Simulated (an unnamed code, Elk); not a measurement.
**CdS: eigenvalues along the path**

```xyz
2
Lattice="0.0000 2.9430 2.9430 2.9430 0.0000 2.9430 2.9430 2.9430 0.0000" Properties=species:S:1:pos:R:3 pbc="T T T"
Cd    0.0000    0.0000    0.0000
S     4.4144    4.4144    4.4144
```

Atoms are numbered in the order listed.

Structure from Materials Project entry mp-2469 (possibly hypothetical), not relaxed further.

Theory: DFT, PBE, all-electron APW+lo, Dirac cores, scalar-relativistic bands with second-variational spin-orbit coupling in Elk 11.2.3 with local patches.

Settings: a Γ-centred 7×7×7 k mesh, Fermi–Dirac smearing of 0.0272 eV, R·Kmax = 8 on the mean sphere radius, lmax = 10, no spin polarisation; Elk's stock basis has no local orbital for empty d or f shells, so empty levels can lie too high; the unnamed code's LAPW agrees with Elk's plain run of this crystal within 0.15 eV in the gap (where the two part, Elk's levels and gaps are left out); second-variational spin–orbit splittings of p shells run somewhat low.

Path points, in fractions of the reciprocal vectors: Γ (0.000, 0.000, 0.000), X (-0.500, -0.500, 0.000), U (-0.375, -0.375, 0.250), K (-0.375, 0.000, 0.375), L (0.000, 0.000, 0.500), W (-0.500, -0.250, 0.250). Levels in eV from the valence-band top; bands 7 to 34, counted from the lowest band of the run. The gap is 1.06 eV, direct at Γ.

```
# k(1/Å) point b7 b8 b9 b10 b11 b12 b13 b14 b15 b16 b17 b18 b19 b20 b21 b22 b23 b24 b25 b26 b27 b28 b29 b30 b31 b32 b33 b34
0.000 Γ -12.21 -12.21 -7.92 -7.92 -7.92 -7.92 -7.42 -7.42 -7.07 -7.07 -7.07 -7.07 -0.04 -0.04 0.00 0.00 0.00 0.00 1.06 1.06 6.29 6.29 6.69 6.69 6.69 6.69 11.30 11.30
0.214 - -12.16 -12.16 -7.91 -7.91 -7.89 -7.89 -7.39 -7.39 -7.09 -7.09 -7.05 -7.05 -0.77 -0.77 -0.23 -0.23 -0.21 -0.21 1.89 1.89 6.04 6.04 6.76 6.76 6.97 6.97 10.34 10.34
0.427 - -12.03 -12.03 -7.87 -7.87 -7.80 -7.80 -7.31 -7.31 -7.10 -7.10 -7.01 -7.01 -1.80 -1.80 -0.71 -0.71 -0.70 -0.70 3.04 3.04 5.21 5.21 7.50 7.50 7.72 7.72 8.87 8.87
0.641 - -11.87 -11.87 -7.82 -7.82 -7.67 -7.67 -7.21 -7.21 -7.08 -7.08 -6.92 -6.92 -2.75 -2.75 -1.25 -1.25 -1.24 -1.24 3.79 3.79 4.53 4.53 8.30 8.30 8.58 8.58 8.78 8.78
0.854 - -11.74 -11.74 -7.79 -7.79 -7.55 -7.55 -7.16 -7.16 -7.02 -7.02 -6.75 -6.75 -3.52 -3.52 -1.66 -1.66 -1.64 -1.64 3.72 3.72 4.34 4.34 8.69 8.69 9.79 9.79 9.99 9.99
1.067 X -11.69 -11.69 -7.78 -7.78 -7.50 -7.50 -7.15 -7.15 -6.99 -6.99 -6.63 -6.63 -3.85 -3.85 -1.81 -1.81 -1.79 -1.79 3.59 3.59 4.31 4.31 9.10 9.10 10.52 10.52 10.73 10.73
1.193 - -11.69 -11.69 -7.79 -7.76 -7.57 -7.45 -7.16 -7.12 -7.03 -6.96 -6.65 -6.59 -3.85 -3.84 -1.94 -1.91 -1.76 -1.76 3.73 3.74 4.43 4.43 8.98 8.99 10.21 10.26 10.44 10.48
1.319 - -11.70 -11.69 -7.80 -7.73 -7.64 -7.41 -7.17 -7.10 -7.06 -6.95 -6.63 -6.53 -3.84 -3.82 -2.23 -2.18 -1.65 -1.64 4.00 4.00 4.84 4.84 8.73 8.76 9.59 9.64 9.86 9.96
1.445 U -11.71 -11.70 -7.81 -7.70 -7.70 -7.39 -7.18 -7.15 -7.03 -6.95 -6.62 -6.48 -3.84 -3.80 -2.45 -2.40 -1.47 -1.46 4.22 4.23 5.36 5.38 8.42 8.48 8.98 9.01 9.42 9.55
1.608 - -11.71 -11.71 -7.80 -7.74 -7.69 -7.39 -7.19 -7.15 -7.01 -6.96 -6.63 -6.48 -3.83 -3.80 -2.41 -2.36 -1.55 -1.51 4.57 4.58 5.51 5.54 7.60 7.71 8.70 8.77 9.89 10.04
1.772 - -11.71 -11.71 -7.78 -7.77 -7.68 -7.39 -7.19 -7.15 -7.00 -6.98 -6.63 -6.47 -3.83 -3.80 -2.31 -2.27 -1.68 -1.63 4.99 5.01 5.53 5.56 6.93 7.07 8.65 8.73 10.12 10.29
1.935 - -11.71 -11.71 -7.80 -7.74 -7.69 -7.39 -7.19 -7.15 -7.01 -6.96 -6.63 -6.48 -3.83 -3.80 -2.41 -2.36 -1.55 -1.51 4.57 4.58 5.51 5.54 7.60 7.71 8.70 8.77 9.89 10.04
2.099 K -11.71 -11.70 -7.81 -7.70 -7.70 -7.39 -7.18 -7.15 -7.03 -6.95 -6.62 -6.48 -3.84 -3.80 -2.45 -2.40 -1.47 -1.46 4.22 4.23 5.36 5.38 8.42 8.48 8.98 9.01 9.42 9.55
2.325 - -11.75 -11.75 -7.81 -7.79 -7.67 -7.42 -7.21 -7.18 -6.99 -6.97 -6.74 -6.56 -3.73 -3.70 -2.34 -2.31 -1.05 -1.03 4.41 4.43 5.83 5.88 7.31 7.42 8.11 8.11 10.56 10.73
2.552 - -11.86 -11.86 -7.86 -7.83 -7.72 -7.54 -7.25 -7.20 -7.02 -7.01 -6.97 -6.82 -3.16 -3.15 -1.72 -1.70 -0.62 -0.59 3.94 3.94 6.22 6.25 6.52 6.58 7.52 7.52 10.09 10.12
2.778 - -12.02 -12.02 -7.90 -7.86 -7.81 -7.74 -7.32 -7.29 -7.08 -7.06 -7.06 -6.98 -2.17 -2.16 -0.92 -0.89 -0.28 -0.25 2.99 3.00 5.95 6.00 6.89 6.98 7.14 7.15 9.96 9.99
3.004 - -12.16 -12.16 -7.93 -7.90 -7.89 -7.88 -7.39 -7.38 -7.08 -7.08 -7.07 -7.04 -0.95 -0.94 -0.26 -0.25 -0.08 -0.06 1.90 1.91 6.16 6.20 6.66 6.69 6.91 6.92 10.71 10.74
3.231 Γ -12.21 -12.21 -7.92 -7.92 -7.92 -7.92 -7.42 -7.42 -7.07 -7.07 -7.07 -7.07 -0.04 -0.04 0.00 0.00 0.00 0.00 1.06 1.06 6.29 6.29 6.69 6.69 6.69 6.69 11.30 11.30
3.416 - -12.18 -12.18 -7.93 -7.90 -7.90 -7.90 -7.40 -7.40 -7.08 -7.07 -7.07 -7.05 -0.75 -0.75 -0.11 -0.11 -0.08 -0.07 1.69 1.69 6.26 6.26 6.65 6.65 6.82 6.82 11.13 11.16
3.601 - -12.08 -12.08 -7.92 -7.88 -7.81 -7.81 -7.34 -7.34 -7.07 -7.07 -7.07 -7.02 -1.88 -1.88 -0.30 -0.30 -0.28 -0.25 2.44 2.44 6.15 6.15 6.85 6.85 7.08 7.08 10.69 10.72
3.786 - -11.95 -11.95 -7.91 -7.87 -7.69 -7.69 -7.28 -7.28 -7.04 -7.00 -7.00 -6.98 -2.98 -2.98 -0.52 -0.52 -0.49 -0.47 2.85 2.85 6.45 6.45 7.00 7.00 7.20 7.20 10.95 10.95
3.970 - -11.85 -11.85 -7.89 -7.87 -7.57 -7.57 -7.27 -7.27 -7.00 -6.96 -6.81 -6.81 -3.88 -3.88 -0.69 -0.69 -0.65 -0.64 2.94 2.94 6.94 6.94 7.10 7.10 7.15 7.15 10.89 10.89
4.155 L -11.82 -11.82 -7.88 -7.88 -7.52 -7.52 -7.27 -7.27 -6.97 -6.97 -6.68 -6.68 -4.25 -4.25 -0.75 -0.75 -0.71 -0.71 2.95 2.95 6.94 6.94 7.11 7.11 7.38 7.38 10.98 10.98
4.344 - -11.80 -11.80 -7.86 -7.86 -7.59 -7.45 -7.27 -7.23 -6.97 -6.97 -6.71 -6.62 -4.18 -4.17 -1.15 -1.12 -0.85 -0.83 3.40 3.41 6.40 6.47 7.19 7.27 7.59 7.68 11.28 11.36
4.533 - -11.76 -11.75 -7.82 -7.82 -7.64 -7.41 -7.23 -7.20 -6.98 -6.98 -6.69 -6.55 -3.99 -3.97 -1.88 -1.84 -1.19 -1.15 4.27 4.28 5.80 5.85 7.11 7.23 8.30 8.37 10.39 10.57
4.721 - -11.71 -11.71 -7.78 -7.77 -7.68 -7.39 -7.19 -7.15 -7.00 -6.98 -6.63 -6.47 -3.83 -3.80 -2.31 -2.27 -1.68 -1.63 4.99 5.01 5.53 5.56 6.93 7.07 8.65 8.73 10.12 10.29
4.910 W -11.70 -11.69 -7.75 -7.75 -7.70 -7.38 -7.19 -7.11 -7.01 -6.98 -6.59 -6.44 -3.80 -3.78 -2.20 -2.12 -2.11 -2.09 5.27 5.31 5.42 5.45 7.07 7.27 8.07 8.12 10.91 10.94
5.088 - -11.70 -11.69 -7.79 -7.71 -7.69 -7.39 -7.18 -7.10 -7.05 -6.96 -6.61 -6.48 -3.82 -3.79 -2.11 -2.05 -2.04 -2.02 4.72 4.74 4.99 5.01 8.05 8.19 8.38 8.41 10.83 10.86
5.266 - -11.69 -11.69 -7.79 -7.75 -7.60 -7.43 -7.17 -7.10 -7.05 -6.95 -6.64 -6.57 -3.84 -3.83 -1.92 -1.88 -1.87 -1.87 3.90 3.92 4.51 4.52 8.87 8.88 9.60 9.70 10.69 10.72
5.444 X -11.69 -11.69 -7.78 -7.78 -7.50 -7.50 -7.15 -7.15 -6.99 -6.99 -6.63 -6.63 -3.85 -3.85 -1.81 -1.81 -1.79 -1.79 3.59 3.59 4.31 4.31 9.10 9.10 10.52 10.52 10.73 10.73
```

Wall time with 2 atoms in the input: unnamed code, 16 s, on one thread of Arm Neoverse N1 (where recorded). The times give a sense of scale. Some hosts were shared with other jobs. The unnamed code was a development build.
